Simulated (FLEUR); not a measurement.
# MgSe (F-43m) in FLEUR: notebook

The runs below take MgSe through equation of state, with PBE.

Program: FLEUR MaX-R8.1 (later development tree). These are calculated values, not measurements. Logs are shortened: lines on timing, memory, paths and dates and some standing lists are left out, and cuts for length are marked.

## (1) Starting point

It takes space group F-43m (No. 216, cubic). The conventional cell has a = 5.938 Å, b = 5.938 Å, c = 5.938 Å, α = 90.00°, β = 90.00°, γ = 90.00°. Se (site symmetry -43m) has 4 Mg at 2.57 Å as nearest neighbours. Around Mg (site symmetry -43m) lie 4 Se at 2.57 Å.

The cell comes from a database or a generator and needn't be the stable form of this composition.

## (2) Equation of state, PBE, 24.60 Å³/atom (volume scaled by 0.94)

Input file inp.xml:

```xml
<?xml version="1.0" encoding="UTF-8" standalone="no"?>
<fleurInput fleurInputVersion="0.39">
   <comment>
      MgSe                                                                                                
   </comment>
   <calculationSetup>
      <cutoffs Kmax="4.78" Gmax="14.8" GmaxXC="14.8" numbands="0"/>
      <scfLoop itmax="60" minDistance="0.00001" maxIterBroyd="15" imix="Anderson" alpha="0.05" precondParam="0.0" spinf="2.0" sdNocoIR="T"/>
      <coreElectrons ctail="T" frcor="F" kcrel="0" coretail_lmax="0"/>
      <xcFunctional name="pbe" relativisticCorrections="F"/>
      <magnetism jspins="1"/>
      <soc l_soc="F" theta="0.0" phi="0.0" spav="F"/>
      <expertModes spex="0" secvar="F"/>
      <geometryOptimization l_f="F" forcealpha="1.0" forcemix="BFGS" epsdisp="0.0005" epsforce="0.0002"/>
      <ldaU l_linMix="F" mixParam="0.05" spinf="1.0"/>
   </calculationSetup>
   <cell>
      <bzIntegration valenceElectrons="26.0" mode="hist" fermiSmearingEnergy="0.00183747">
         <kPointListSelection listName="default-1"/>
         <!-- k-points included here -->
         <xi:include xmlns:xi="http://www.w3.org/2001/XInclude" href="kpts.xml"> </xi:include>
      </bzIntegration>
      <!-- symmetry operations included here -->
      <xi:include xmlns:xi="http://www.w3.org/2001/XInclude" href="sym.xml"> </xi:include>
      <bulkLattice scale="0.9795861087">
         <bravaisMatrix>
            <row-1>    0.0000000000000000     5.6104602257781799     5.6104602257781799</row-1>
            <row-2>    5.6104602257781799     0.0000000000000000     5.6104602257781799</row-2>
            <row-3>    5.6104602257781799     5.6104602257781799     0.0000000000000000</row-3>
         </bravaisMatrix>
      </bulkLattice>
   </cell>
   <atomSpecies>
      <species name="Selenium (Se)" element="Se" atomicNumber="34">
         <mtSphere radius="2.32" gridPoints="791" logIncrement="0.016"/>
         <atomicCutoffs lmax="10" lnonsphr="8"/>
         <electronConfig flipSpins="F">
            <coreConfig>(1s1/2) (2s1/2) (2p1/2) (2p3/2) (3s1/2) (3p1/2) (3p3/2)</coreConfig>
            <valenceConfig>(3d3/2) (3d5/2) (4s1/2) (4p1/2) (4p3/2)</valenceConfig>
            <stateOccupation state="(4p1/2)" spinUp="0.666667" spinDown="0.666667"/>
            <stateOccupation state="(4p3/2)" spinUp="1.333333" spinDown="1.333333"/>
         </electronConfig>
         <energyParameters s="4" p="4" d="4" f="4"/>
         <lo type="SCLO" l="2" n="3" eDeriv="0"/>
         <lo type="SCLO" l="0" n="4" eDeriv="2"/>
         <lo type="SCLO" l="1" n="4" eDeriv="2"/>
         <lo type="SCLO" l="3" n="4" eDeriv="2"/>
      </species>
      <species name="Magnesium (Mg)" element="Mg" atomicNumber="12">
         <mtSphere radius="2.05" gridPoints="697" logIncrement="0.016"/>
         <atomicCutoffs lmax="8" lnonsphr="6"/>
         <electronConfig flipSpins="F">
            <coreConfig>(1s1/2)</coreConfig>
            <valenceConfig>(2s1/2) (2p1/2) (2p3/2) (3s1/2)</valenceConfig>
         </electronConfig>
         <energyParameters s="3" p="2" d="3" f="4"/>
         <lo type="SCLO" l="0" n="2" eDeriv="0"/>
         <lo type="HELO" l="1" n="3" eDeriv="0"/>
         <lo type="HELO" l="1" n="3" eDeriv="1"/>
         <lo type="SCLO" l="2" n="3" eDeriv="2"/>
         <lo type="SCLO" l="3" n="4" eDeriv="2"/>
      </species>
   </atomSpecies>
   <atomGroups>
      <atomGroup species="Selenium (Se)">
         <relPos label="                   1">-1.000/4.000 -1.000/4.000 -1.000/4.000</relPos>
         <force calculate="T" relaxXYZ="TTT"/>
      </atomGroup>
      <atomGroup species="Magnesium (Mg)">
         <relPos label="                   2">.0000000000 .0000000000 .0000000000</relPos>
         <force calculate="T" relaxXYZ="TTT"/>
      </atomGroup>
   </atomGroups>
   <output dos="F" band="F" slice="F">
      <checks vchk="F" cdinf="F"/>
      <bandDOS minEnergy="-.5*Htr" maxEnergy="0.5*Htr" sigma="0.015" storeEVData="T"/>
      <vacuumDOS vacdos="F" integ="F" star="F" nstars="0" locx1="0.0" locy1="0.0" locx2="0.0" locy2="0.0" nstm="0" tworkf="0.0"/>
      <unfoldingBand unfoldBand="F" supercellX="1" supercellY="1" supercellZ="1"/>
      <plotting iplot="0" polar="F">
         <plot TwoD="T" vec1="  1.0  0.0  0.0" vec2="  0.0  1.0  0.0" vec3="  0.0  0.0  1.0" zero="  0.0  0.0  0.0" file="plot"/>
      </plotting>
      <chargeDensitySlicing numkpt="0" minEigenval="0.0" maxEigenval="0.0" nnne="0" pallst="F"/>
      <specialOutput eonly="F"/>
      <moessbauerParams electricFieldGradient="T" isomerShift="T" coreHyperfine="T" valenceHyperfine="T"/>
      <magneticCircularDichroism mcd="F" energyLo="-10.0" energyUp="0.0"/>
   </output>
  <!-- We include the file relax.xml here to enable relaxations (see documentation) -->
  <xi:include xmlns:xi="http://www.w3.org/2001/XInclude" href="relax.xml"> <xi:fallback/> </xi:include>
</fleurInput>
```

Potentials or basis: all-electron, FLAPW.

Run with:

```
$ inpgen -f crystal.txt -profile fastHighL
$ # inp.xml edited to the form shown
$ fleur_MPI
```

Standard output:

```text
Welcome to FLEUR        (www.flapw.de)
      MaX-Release 8.1          (www.max-centre.eu)

 ========== k-point set info ==========
 Selected k-point list: default-1
 k-point list type: mesh
 8 x 8 x 8
 Number of k points: 29

 ------------Calculation Setup---------------------------
 Number of MPI-tasks      :            1
 Number of PE/node        :            1
 Number of OMP-threads    :            1
 Most efficient MPI parallelization for:
           1          29
 Additional eigenvalue parallelization possible
 Number of basis functions:          690
 Approximate size of matrices (H+S) per k-point:         0.014 GB
 --------------------------------------------------------
 Iteration:     1   Distance:       5.79313962 me/bohr^3
 Iteration:     2   Distance:       5.33464442 me/bohr^3
 Iteration:     3   Distance:       2.63545592 me/bohr^3
 Iteration:     4   Distance:       1.02620792 me/bohr^3
 Iteration:     5   Distance:       1.02276565 me/bohr^3
 Iteration:     6   Distance:       0.13021665 me/bohr^3
 Iteration:     7   Distance:       0.10120244 me/bohr^3
 Iteration:     8   Distance:       0.02573391 me/bohr^3
 Iteration:     9   Distance:       0.01451025 me/bohr^3
 Iteration:    10   Distance:       0.00516072 me/bohr^3
 Iteration:    11   Distance:       0.00047364 me/bohr^3
 Iteration:    12   Distance:       0.00058286 me/bohr^3
 Iteration:    13   Distance:       0.00003165 me/bohr^3
 Iteration:    14   Distance:       0.00003830 me/bohr^3
 Iteration:    15   Distance:       0.00000255 me/bohr^3

 ********************************************************************
 Run finished successfully
 Stop message:
   all done
 ********************************************************************
```

out.xml (last iteration):

```text
<iteration numberForCurrentRun="   15" overallNumber="   15">
         <energyParameters units="Htr">
            <atomicEP atomType="1" spin="1" branch="4s" branchLowest="-7.46" branchHighest="0.24" value="-0.3281108505"/>
            <atomicEP atomType="1" spin="1" branch="4p" branchLowest="-5.24" branchHighest="0.92" value="0.0003725117"/>
            <atomicEP atomType="1" spin="1" branch="4d" branchLowest="-1.56" branchHighest="2.10" value="0.2592300388"/>
            <atomicEP atomType="1" spin="1" branch="4f" branchLowest="-9.99" branchHighest="3.03" value="0.4252385100"/>
            <loAtomicEP atomType="1" spin="1" branch="3d" branchLowest="-9.99" branchHighest="-1.56" value="-1.5685491434"/>
            <loAtomicEP atomType="1" spin="1" branch="4s" branchLowest="-7.46" branchHighest="0.24" value="-0.3281108505"/>
            <loAtomicEP atomType="1" spin="1" branch="4p" branchLowest="-5.24" branchHighest="0.92" value="-0.0023874008"/>
            <loAtomicEP atomType="1" spin="1" branch="4f" branchLowest="-9.99" branchHighest="3.03" value="0.4252411050"/>
            <atomicEP atomType="2" spin="1" branch="3s" branchLowest="-2.61" branchHighest="2.18" value="0.0329959231"/>
            <atomicEP atomType="2" spin="1" branch="2p" branchLowest="-9.99" branchHighest="-1.37" value="-1.4012714941"/>
            <atomicEP atomType="2" spin="1" branch="3d" branchLowest="-9.99" branchHighest="2.51" value="0.3156045760"/>
            <atomicEP atomType="2" spin="1" branch="4f" branchLowest="-9.99" branchHighest="4.76" value="0.4793992988"/>
            <loAtomicEP atomType="2" spin="1" branch="2s" branchLowest="-45.98" branchHighest="-2.61" value="-2.6262727943"/>
            <heloAtomicEP atomType="2" spin="1" branch="3p" branchLowest="1.48" branchHighest="1.48" value="1.4764106946"/>
            <heloAtomicEP atomType="2" spin="1" branch="3p" branchLowest="1.48" branchHighest="1.48" value="1.4764106946"/>
            <loAtomicEP atomType="2" spin="1" branch="3d" branchLowest="-9.99" branchHighest="2.51" value="0.3156046940"/>
            <loAtomicEP atomType="2" spin="1" branch="4f" branchLowest="-9.99" branchHighest="4.76" value="0.4794015206"/>
         </energyParameters>
         <eigenvalues>
            <eigenvaluesAt spin="1" ikpt="1" k_x="0.00000000" k_y="0.00000000" k_z="0.00000000">
                      -2.6262377165       -1.5706847910       -1.5706847910       -1.5706847910       -1.5704821214
                      -1.5704821214       -1.4046073508       -1.4046073508       -1.4046073508       -0.3335432387
                       0.1010892303        0.1010892303        0.1010892303        0.2090725104        0.3692385747
                       0.3692385747        0.3692385747        0.4861005465        0.4861005465        0.5470329556
                       0.5727568553
            </eigenvaluesAt>
            <eigenvaluesAt spin="1" ikpt="2" k_x="0.00000000" k_y="0.00000000" k_z="0.12500000">
                      -2.6262372301       -1.5706833283       -1.5706833283       -1.5706813829       -1.5704816005
                      -1.5704816005       -1.4046207398       -1.4046094612       -1.4046094612       -0.3304555599
                       0.0713341414        0.0987189722        0.0987189722        0.2367856066        0.3638853318
                       0.3761004155        0.3761004155        0.4651621417        0.4651621417        0.5407398260
                       0.5844539458
            </eigenvaluesAt>
            <eigenvaluesAt spin="1" ikpt="3" k_x="0.00000000" k_y="0.00000000" k_z="0.25000000">
                      -2.6262362134       -1.5706799186       -1.5706799186       -1.5706746955       -1.5704817927
                      -1.5704817927       -1.4046550801       -1.4046153062       -1.4046153062       -0.3224781465
                       0.0241252888        0.0934246904        0.0934246904        0.2651937821        0.3749858775
                       0.3783511116        0.3783511116        0.4654350644        0.4654350644        0.5104485206
                       0.6572359189
            </eigenvaluesAt>
            <eigenvaluesAt spin="1" ikpt="4" k_x="0.00000000" k_y="0.00000000" k_z="0.37500000">
                      -2.6262351750       -1.5706771440       -1.5706771440       -1.5706675606       -1.5704815525
                      -1.5704815525       -1.4046888079       -1.4046213173       -1.4046213173       -0.3135915332
                      -0.0117891351        0.0886354922        0.0886354922        0.2668221385        0.3658106389
                       0.3658106389        0.4035239852        0.5144424022        0.5146895371        0.5146895371
                       0.6844820026
            </eigenvaluesAt>
         </eigenvalues>
         <bandgap value="2.9383747441" units="eV"/>
         <sumValenceSingleParticleEnergies value="-29.7386893815" units="Htr"/>
         <FermiEnergy value="0.1010892303" units="Htr"/>
         <valenceDensity>
            <mtCharges spin="1">
               <mtCharge atomType="1" total="14.4334678" s="1.5339776" p="2.8922636" d="10.0054081" f="0.0012088"/>
               <mtCharge atomType="2" total="8.3738031" s="2.1830821" p="6.1377689" d="0.0467625" f="0.0051485"/>
            </mtCharges>
            <spinDependentCharge spin="1" total="26.0000000" interstitial="3.1927291" mtSpheres="22.8072709"/>
            <totalCharge value="26.0000000000"/>
         </valenceDensity>
         <coreStates atomType="     1" atomicNumber=" 34" spin="1" kinEnergy="   2279.9132351188" eigValSum="  -1391.0261219993" lostElectrons=" 0.000100">
            <state n="1" l="0" j="0.5" energy="-459.0175129918" weight="1.0000000000"/>
            <state n="2" l="0" j="0.5" energy="-58.6530680573" weight="1.0000000000"/>
            <state n="2" l="1" j="0.5" energy="-52.5764580227" weight="1.0000000000"/>
            <state n="2" l="1" j="1.5" energy="-51.0418234125" weight="2.0000000000"/>
            <state n="3" l="0" j="0.5" energy="-7.4616922838" weight="1.0000000000"/>
            <state n="3" l="1" j="0.5" energy="-5.3840522222" weight="1.0000000000"/>
            <state n="3" l="1" j="1.5" energy="-5.1683152985" weight="2.0000000000"/>
         </coreStates>
         <coreStates atomType="     2" atomicNumber=" 12" spin="1" kinEnergy="    135.0388700243" eigValSum="    -91.9533590760" lostElectrons=" 0.000000">
            <state n="1" l="0" j="0.5" energy="-45.9766795380" weight="1.0000000000"/>
         </coreStates>
         <allElectronCharges>
            <spinDependentCharge spin="1" total="46.0000000" interstitial="3.1928291" mtSpheres="42.8071709"/>
            <totalCharge value="45.9999999960"/>
         </allElectronCharges>
         <moessbauerParams unitsHFF="kG" unitsIS="e/bohr^3" unitsEFG="Htr/bohr^2">
            <coreIsomerShift atomType="1" isTotal="39978.12490">
               <shell n="1" l="0" isomerShift="35696.07374"/>
               <shell n="2" l="0" isomerShift="3660.59621"/>
               <shell n="2" l="1" isomerShift="36.86579"/>
               <shell n="3" l="0" isomerShift="578.70805"/>
               <shell n="3" l="1" isomerShift="5.88110"/>
            </coreIsomerShift>
            <coreIsomerShift atomType="2" isTotal="1089.20468">
               <shell n="1" l="0" isomerShift="1089.20468"/>
            </coreIsomerShift>
            <isomerShift atomType="1" nucleusRadius="0.0001013" averageDensity="40031.03947"/>
            <isomerShift atomType="2" nucleusRadius="0.0000684" averageDensity="1160.69569"/>
            <electricFieldGradient atomType="1" VXX="0.00000" VYY="0.00000" VZZ="0.00000" asymParam="0.00000">
            </electricFieldGradient>
            <electricFieldGradient atomType="2" VXX="0.00000" VYY="0.00000" VZZ="0.00000" asymParam="0.00000">
            </electricFieldGradient>
         </moessbauerParams>
         <totalEnergy                                    value="    -2630.6620305499" units="Htr">
            <sumOfEigenvalues                            value="    -1512.7181704567">
               <coreElectrons value="-1482.9794810753"/>
               <valenceElectrons value="-29.7386893815"/>
            </sumOfEigenvalues>
            <densityCoulombPotentialIntegral value="-4066.0203452620"/>
            <densityEffectivePotentialIntegral value="-4201.9318084983"/>
            <chargeDenXCDenIntegral value="-104.5801946718"/>
            <FockExchangeEnergyValence value="0.0000000000"/>
            <FockExchangeEnergyCore value="0.0000000000"/>
            <atomTypeDependentContributions atomType="1">
               <electronNucleiInteractionDifferentMTs value="2926.6589953980"/>
               <MadelungTerm value="-13.5982752364"/>
            </atomTypeDependentContributions>
            <atomTypeDependentContributions atomType="2">
               <electronNucleiInteractionDifferentMTs value="237.1905394243"/>
               <MadelungTerm value="-4.8374912299"/>
            </atomTypeDependentContributions>
            <tkbTimesEntropy value="0.0000000000"/>
            <freeEnergy value="-2630.6620305499"/>
            <extrapolationTo0K value="-2630.6620305499"/>
         </totalEnergy>
         <densityConvergence units="me/bohr^3">
            <chargeDensity spin="1" distance="0.0000025549"/>
         </densityConvergence>
      </iteration>
```

It took 2.5 min on 1 thread of Arm Neoverse V1, shared host; peak memory 0.08 GiB.

Results:

- Free energy: -71583.9606 eV
- Band gap on the k mesh: 2.94 eV, direct
- Valence electrons inside the program's atomic spheres: Se 14.43; Mg 8.37 (radii Se 2.32, Mg 2.05 bohr)

## (3) Equation of state, PBE, 25.12 Å³/atom (volume scaled by 0.96)

inp.xml: that of step 2 with these lines changed.

```diff
@@ -24,3 +24,3 @@
       <xi:include xmlns:xi="http://www.w3.org/2001/XInclude" href="sym.xml"> </xi:include>
-      <bulkLattice scale="0.9795861087">
+      <bulkLattice scale="0.9864848297">
          <bravaisMatrix>
```

Potentials or basis: all-electron, FLAPW.

Run with:

```
$ inpgen -f crystal.txt -profile fastHighL
$ # inp.xml edited to the form shown
$ fleur_MPI
```

Run time: 2.6 min. Hardware: 1 thread of Arm Neoverse V1, shared host; peak memory 0.08 GiB.

Results (log left out):

- Free energy: -71583.9884 eV
- Band gap on the k mesh: 2.84 eV, direct
- Valence electrons inside the program's atomic spheres: Se 14.42; Mg 8.36 (radii Se 2.32, Mg 2.05 bohr)

## (4) Equation of state, PBE, 25.65 Å³/atom (volume scaled by 0.98)

inp.xml: that of step 3 with these lines changed.

```diff
@@ -24,3 +24,3 @@
       <xi:include xmlns:xi="http://www.w3.org/2001/XInclude" href="sym.xml"> </xi:include>
-      <bulkLattice scale="0.9864848297">
+      <bulkLattice scale="0.9932883884">
          <bravaisMatrix>
```

Run with:

```
$ inpgen -f crystal.txt -profile fastHighL
$ # inp.xml edited to the form shown
$ fleur_MPI
```

Wall time 2.9 min (1 thread of Arm Neoverse V1, shared host); peak memory 0.08 GiB.

It converged, with:

- Free energy: -71584.0082 eV
- Band gap on the k mesh: 2.75 eV, direct
- Valence electrons inside the program's atomic spheres: Se 14.40; Mg 8.35 (radii Se 2.32, Mg 2.05 bohr)

## (5) Equation of state, PBE, 26.17 Å³/atom

inp.xml: that of step 4 with these lines changed.

```diff
@@ -24,3 +24,3 @@
       <xi:include xmlns:xi="http://www.w3.org/2001/XInclude" href="sym.xml"> </xi:include>
-      <bulkLattice scale="0.9932883884">
+      <bulkLattice scale="1.0000000000">
          <bravaisMatrix>
```

Run with:

```
$ inpgen -f crystal.txt -profile fastHighL
$ # inp.xml edited to the form shown
$ fleur_MPI
```

It took 3 min on 1 thread of Arm Neoverse V1, shared host; peak memory 0.08 GiB.

The run converged. Its results:

```yaml
Free_energy: -71584.0206 eV
Band_gap_on_the_k_mesh: 2.66 eV, direct
Valence_electrons_inside_the_program's_atomic_spheres: Se 14.39; Mg 8.34 (radii Se 2.32, Mg 2.05 bohr)
```

## (6) Equation of state, PBE, 26.69 Å³/atom (volume scaled by 1.02)

inp.xml: that of step 5 with these lines changed.

```diff
@@ -24,3 +24,3 @@
       <xi:include xmlns:xi="http://www.w3.org/2001/XInclude" href="sym.xml"> </xi:include>
-      <bulkLattice scale="1.0000000000">
+      <bulkLattice scale="1.0066227096">
          <bravaisMatrix>
```

Potentials or basis: all-electron, FLAPW.

Run with:

```
$ inpgen -f crystal.txt -profile fastHighL
$ # inp.xml edited to the form shown
$ fleur_MPI
```

It took 3 min on 1 thread of Arm Neoverse V1, shared host; peak memory 0.08 GiB.

The run converged. Its results:

- Free energy: -71584.0265 eV
- Band gap on the k mesh: 2.58 eV, direct
- Valence electrons inside the program's atomic spheres: Se 14.38; Mg 8.33 (radii Se 2.32, Mg 2.05 bohr)

## (7) Equation of state, PBE, 27.22 Å³/atom (volume scaled by 1.04)

inp.xml: that of step 6 with these lines changed.

```diff
@@ -24,3 +24,3 @@
       <xi:include xmlns:xi="http://www.w3.org/2001/XInclude" href="sym.xml"> </xi:include>
-      <bulkLattice scale="1.0066227096">
+      <bulkLattice scale="1.0131594038">
          <bravaisMatrix>
```

Run with:

```
$ inpgen -f crystal.txt -profile fastHighL
$ # inp.xml edited to the form shown
$ fleur_MPI
```

Wall time 3.4 min (1 thread of Arm Neoverse V1, shared host); peak memory 0.08 GiB.

Results (log left out):

```yaml
Free_energy: -71584.0264 eV
Band_gap_on_the_k_mesh: 2.50 eV, direct
Valence_electrons_inside_the_program's_atomic_spheres: Se 14.37; Mg 8.32 (radii Se 2.32, Mg 2.05 bohr)
```

## (8) Equation of state, PBE, 27.74 Å³/atom (volume scaled by 1.06)

inp.xml: that of step 7 with these lines changed.

```diff
@@ -24,3 +24,3 @@
       <xi:include xmlns:xi="http://www.w3.org/2001/XInclude" href="sym.xml"> </xi:include>
-      <bulkLattice scale="1.0131594038">
+      <bulkLattice scale="1.0196128224">
          <bravaisMatrix>
```

Run with:

```
$ inpgen -f crystal.txt -profile fastHighL
$ # inp.xml edited to the form shown
$ fleur_MPI
```

Wall time 3.8 min (1 thread of Arm Neoverse V1, shared host); peak memory 0.08 GiB.

The run converged. Its results:

- Free energy: -71584.0209 eV
- Band gap on the k mesh: 2.42 eV, direct
- Valence electrons inside the program's atomic spheres: Se 14.35; Mg 8.32 (radii Se 2.32, Mg 2.05 bohr)

## (9) Equation of state, PBE

Potentials or basis: all-electron, FLAPW.

No new run: the results of the series are fitted here.

What came out:

- Equilibrium volume: 26.94 Å³/atom
- Bulk modulus: 45 GPa
- Pressure derivative of the bulk modulus: 4.1

Energy against volume, from the lowest point:
```tsv
volume (Å³/atom)	energy (meV/atom)
24.600	32.96
25.123	19.04
25.646	9.16
26.170	2.94
26.693	0.00
27.216	0.05
27.740	2.83
```
